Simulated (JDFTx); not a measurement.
# NbRu (P4/mmm) in JDFTx: reference runs

Aim: a first look at NbRu with PBEsol, on the cell as given and on a disturbed one.

Program: JDFTx 1.7.0 (patched build). These are calculated values, not measurements. Logs are shortened: lines on timing, memory, paths and dates and some standing lists are left out, and cuts for length are marked. The log counts tension as positive stress, the text compression.

## Step 1: The structure

The structure is tetragonal, space group P4/mmm (No. 123). Conventional cell: a = 3.000 Å, b = 3.000 Å, c = 3.380 Å, α = 90.00°, β = 90.00°, γ = 90.00°. Ru (site symmetry 4/mmm) is surrounded by 8 Nb at 2.71 Å and 4 Ru at 3.00 Å. Nb (site symmetry 4/mmm) has 8 Ru at 2.71 Å and 4 Nb at 3.00 Å as nearest neighbours.

## Step 2: Single point, PBEsol

Contents of NbRu.in:

```
lattice \
    5.6691783739     0.0000000000     0.0000000000 \
    0.0000000000     5.6691783739     0.0000000000 \
    0.0000000000     0.0000000000     6.3872743012
coords-type Lattice
ion Ru     0.5000000000     0.5000000000     0.5000000000 1
ion Nb     0.0000000000     0.0000000000     0.0000000000 1

ion-species pseudo/Ru.upf
ion-species pseudo/Nb.upf
elec-cutoff 42 336
elec-ex-corr gga-PBEsol
kpoint-folding 9 9 8
elec-smearing Fermi 0.0018374661
elec-n-bands 21
electronic-SCF nIterations 100 energyDiffThreshold 1e-09
electronic-minimize nIterations 30 energyDiffThreshold 1e-7
converge-empty-states yes
forces-output-coords Cartesian

dump-name run.$VAR
dump End Ecomponents EigStats BandEigs Kpoints Forces Stress
```

Potentials or basis: PseudoDojo-SR-PBEsol-0.4.1-standard with smoothed tails.

Launch:

```bash
> jdftx -c 1 -i NbRu.in -o NbRu.out
```

Log:

```text
*************** JDFTx 1.7.0 (patched build) ***************

Input parsed successfully to the following command list (including defaults):
[... the input with its defaults ...]

---------- Setting up symmetries ----------

Found 16 point-group symmetries of the bravais lattice
Found 16 space-group symmetries with basis
Applied RMS atom displacement 0 bohrs to make symmetries exact.

---------- Initializing the Grid ----------
R =
[      5.66918            0            0  ]
[            0      5.66918            0  ]
[            0            0      6.38727  ]
unit cell volume = 205.284
G =
[    1.10831          0          0  ]
[          0    1.10831          0  ]
[          0          0   0.983704  ]
Minimum fftbox size, Smin = [  48  48  56  ]
Chosen fftbox size, S = [  48  48  56  ]

---------- Initializing tighter grid for wavefunction operations ----------
R =
[      5.66918            0            0  ]
[            0      5.66918            0  ]
[            0            0      6.38727  ]
unit cell volume = 205.284
G =
[    1.10831          0          0  ]
[          0    1.10831          0  ]
[          0          0   0.983704  ]
Minimum fftbox size, Smin = [  36  36  40  ]
Chosen fftbox size, S = [  36  36  40  ]

---------- Exchange Correlation functional ----------
Initalized PBEsol GGA exchange.
Initalized PBEsol GGA correlation.

---------- Setting up pseudopotentials ----------
Width of ionic core gaussian charges (only for fluid interactions / plotting) set to 0

Reading pseudopotential file 'pseudo/Ru.upf':
  'Ru' pseudopotential, 'PBESOL' functional
  Generated using ONCVPSP code by D. R. Hamann
  16 valence electrons, 4 orbitals, 6 projectors, 1001 radial grid points, with lMax = 2
    4S    l: 0   occupation:  2.0   eigenvalue: -2.804534
    4P    l: 1   occupation:  6.0   eigenvalue: -1.704433
    4D    l: 2   occupation:  7.0   eigenvalue: -0.191717
    5S    l: 0   occupation:  1.0   eigenvalue: -0.156874
  Core radius for overlap checks: 1.34 bohrs.

Reading pseudopotential file 'pseudo/Nb.upf':
  'Nb' pseudopotential, 'PBESOL' functional
  Generated using ONCVPSP code by D. R. Hamann
  13 valence electrons, 4 orbitals, 6 projectors, 1001 radial grid points, with lMax = 2
    4S    l: 0   occupation:  2.0   eigenvalue: -2.144371
    4P    l: 1   occupation:  6.0   eigenvalue: -1.267571
    4D    l: 2   occupation:  4.0   eigenvalue: -0.112300
    5S    l: 0   occupation:  1.0   eigenvalue: -0.147497
  Core radius for overlap checks: 1.37 bohrs.

Initialized 2 species with 2 total atoms.

Folded 1 k-points by 9x9x8 to 648 k-points.

---------- Setting up k-points, bands, fillings ----------
Reduced to 75 k-points under symmetry.
Computing the number of bands and number of electrons
Calculating initial fillings.
nElectrons:  29.000000   nBands: 21   nStates: 75

----- Setting up reduced wavefunction bases (one per k-point) -----
average nbasis = 2669.304 , ideal nbasis = 2668.847

---------- Setting up ewald sum ----------
Optimum gaussian width for ewald sums = 2.096639 bohr.
Real space sum over 1331 unit cells with max indices [  5  5  5  ]
Reciprocal space sum over 2197 terms with max indices [  6  6  6  ]

---------- Allocating electronic variables ----------
Initializing wave functions:  linear combination of atomic orbitals
Note: number of bands (21) exceeds available atomic orbitals (20)
Ru pseudo-atom occupations:   s ( 2 0 )  p ( 6 )  d ( 8 )
Nb pseudo-atom occupations:   s ( 2 2 )  p ( 6 )  d ( 3 )
	FillingsUpdate:  mu: +1.075829697  nElectrons: 29.000000
LCAOMinimize: Iter:   0  F: -147.9026580035227312  |grad|_K:  3.388e-02  alpha:  1.000e+00
	FillingsUpdate:  mu: +1.113835182  nElectrons: 29.000000
LCAOMinimize: Iter:   1  F: -149.8502224120739470  |grad|_K:  1.035e-02  alpha:  5.044e-01  linmin:  1.432e-01  cgtest: -3.244e+00
LCAOMinimize: 	Bad step direction: g.d > 0.
[... 28 lines of inner loops ...]
LCAOMinimize: Iter:  11  F: -152.6882531836296550  |grad|_K:  2.694e-06  alpha:  6.048e-01  linmin: -1.059e-05  cgtest: -1.515e-03
	FillingsUpdate:  mu: +0.828289570  nElectrons: 29.000000
LCAOMinimize: Iter:  12  F: -152.6882532035436100  |grad|_K:  1.191e-07  alpha:  1.659e-01  linmin:  4.015e-04  cgtest:  1.285e-03
LCAOMinimize: Converged (|Delta F|<1.000000e-06 for 2 iters).

-------- Electronic minimization -----------
Will mix electronic density at each iteration.
	FillingsUpdate:  mu: +0.828289570  nElectrons: 29.000000
	FillingsUpdate:  mu: +0.817494307  nElectrons: 29.000000
SCF: Cycle:  0   F: -152.751431677240419   dF: -6.318e-02   |Residual|: 1.261e-01   |deigs|: 9.039e-02
	FillingsUpdate:  mu: +0.802533183  nElectrons: 29.000000
SCF: Cycle:  1   F: -152.734286186868871   dF: +1.715e-02   |Residual|: 1.002e-01   |deigs|: 2.491e-02
	FillingsUpdate:  mu: +0.804053834  nElectrons: 29.000000
SCF: Cycle:  2   F: -152.763278871244125   dF: -2.899e-02   |Residual|: 5.676e-02   |deigs|: 1.511e-02
	FillingsUpdate:  mu: +0.799446832  nElectrons: 29.000000
SCF: Cycle:  3   F: -152.770909119605420   dF: -7.630e-03   |Residual|: 8.926e-03   |deigs|: 7.382e-03
	FillingsUpdate:  mu: +0.799942724  nElectrons: 29.000000
SCF: Cycle:  4   F: -152.770919797914331   dF: -1.068e-05   |Residual|: 2.716e-03   |deigs|: 9.847e-04
	FillingsUpdate:  mu: +0.799721478  nElectrons: 29.000000
SCF: Cycle:  5   F: -152.770934444146803   dF: -1.465e-05   |Residual|: 6.741e-04   |deigs|: 3.415e-04
	FillingsUpdate:  mu: +0.799647709  nElectrons: 29.000000
SCF: Cycle:  6   F: -152.770934975500609   dF: -5.314e-07   |Residual|: 2.253e-04   |deigs|: 1.208e-04
	FillingsUpdate:  mu: +0.799674012  nElectrons: 29.000000
SCF: Cycle:  7   F: -152.770935030905150   dF: -5.540e-08   |Residual|: 3.989e-05   |deigs|: 3.755e-05
	FillingsUpdate:  mu: +0.799673807  nElectrons: 29.000000
SCF: Cycle:  8   F: -152.770935034205849   dF: -3.301e-09   |Residual|: 1.774e-05   |deigs|: 3.704e-06
	FillingsUpdate:  mu: +0.799673384  nElectrons: 29.000000
SCF: Cycle:  9   F: -152.770935035075041   dF: -8.692e-10   |Residual|: 4.863e-06   |deigs|: 3.126e-06
	FillingsUpdate:  mu: +0.799673361  nElectrons: 29.000000
SCF: Cycle: 10   F: -152.770935035330552   dF: -2.555e-10   |Residual|: 1.227e-06   |deigs|: 2.707e-06
SCF: Converged (|Delta E|<1.000000e-09 for 2 iters).

Setting wave functions to eigenvectors of Hamiltonian
Converging empty states (this may take a while): |deigs|: 4.185e-05

# Stress tensor in Cartesian coordinates [Eh/a0^3]:
[ -0.000190482            0            0  ]
[            0 -0.000190482            0  ]
[            0            0 -0.000120205  ]

# Ionic positions in lattice coordinates:
ion Ru   0.500000000000000   0.500000000000000   0.500000000000000 1
ion Nb   0.000000000000000   0.000000000000000   0.000000000000000 1

# Forces in Cartesian coordinates:
force Ru  -0.000000000000000   0.000000000000000   0.000000000000000 1
force Nb   0.000000000000000   0.000000000000000   0.000000000000000 1

# Energy components:
   Eewald =     -130.4564599269207292
       EH =       22.6959426145901233
     Eloc =      -91.7568559320823738
      Enl =       15.4528407618660477
      Exc =      -30.0030924422050802
 Exc_core =       10.5176942272133491
       KE =       50.7799266538309269
-------------------------------------
     Etot =     -152.7700040437077291
       TS =        0.0009309916228292
-------------------------------------
        F =     -152.7709350353305524

IonicMinimize: Iter:   0  F: -152.770935035330552  |grad|_K:  0.000e+00
IonicMinimize: Converged (|grad|_K<1.000000e-04).

#--- Lowdin population analysis ---
# oxidation-state Ru +0.034
# oxidation-state Nb +0.115

Dumping 'run.eigStats' ...
	eMin: -1.875491 at state 0 ( [ +0.000000 +0.000000 +0.000000 ] spin 0 )
	HOMO: +0.799532 at state 22 ( [ +0.000000 +0.444444 +0.250000 ] spin 0 )
	mu  : +0.799673
	LUMO: +0.799678 at state 70 ( [ +0.444444 +0.444444 +0.000000 ] spin 0 )
	eMax: +1.381650 at state 3 ( [ +0.000000 +0.000000 +0.375000 ] spin 0 )
	HOMO-LUMO gap: +0.000145
	Optical gap  : +0.001882 at state 42 ( [ +0.111111 +0.444444 +0.250000 ] spin 0 )
Done!
```

It took 3.3 min on 1 thread of Arm Neoverse V1, shared host; peak memory 0.22 GiB.

What came out:

```
Free energy            : -4157.1089 eV
Pressure               : 4.9 GPa
Band gap on the k mesh : none (metal or under the smearing width)
```

## Step 3: Single point, PBEsol (atoms moved at random, drawn with an rms of 0.05 Å)

Changes to NbRu.in since step 2:

```diff
@@ -5,4 +5,4 @@
 coords-type Lattice
-ion Ru     0.5000000000     0.5000000000     0.5000000000 1
-ion Nb     0.0000000000     0.0000000000     0.0000000000 1
+ion Ru     0.4976110000     0.5116280000     0.5102590000 1
+ion Nb    -0.0117890000    -0.0031510000    -0.0094310000 1
```

Potentials or basis: PseudoDojo-SR-PBEsol-0.4.1-standard with smoothed tails.

Launch:

```bash
> jdftx -c 1 -i NbRu.in -o NbRu.out
```

Run time: 14 min. Hardware: 1 thread of Arm Neoverse V1, shared host; peak memory 0.8 GiB.

The run converged. Its results:

```
Free energy            : -4157.0922 eV
Pressure               : 5.5 GPa
Largest force          : 0.380 eV/Å
Band gap on the k mesh : none (metal or under the smearing width)
```

Forces in eV/Å, atoms in the order of the input:
```
Ru  -0.142 -0.220 -0.275
Nb   0.142  0.220  0.275
```

Stress tensor (GPa, compression positive):
```
6.33 0.04 0.03
0.04 6.11 0.05
0.03 0.05 4.04
```

Levels at points of the mesh, in eV from the Fermi level:
```csv
k point,band 12,band 13,band 14,band 15,band 16,band 17
"(0.00, 0.00, 0.00)",-2.38,-2.36,-1.36,0.25,1.67,3.85
"(0.00, 0.00, 0.50)",-2.65,-1.66,-1.58,-0.70,0.12,0.65
```
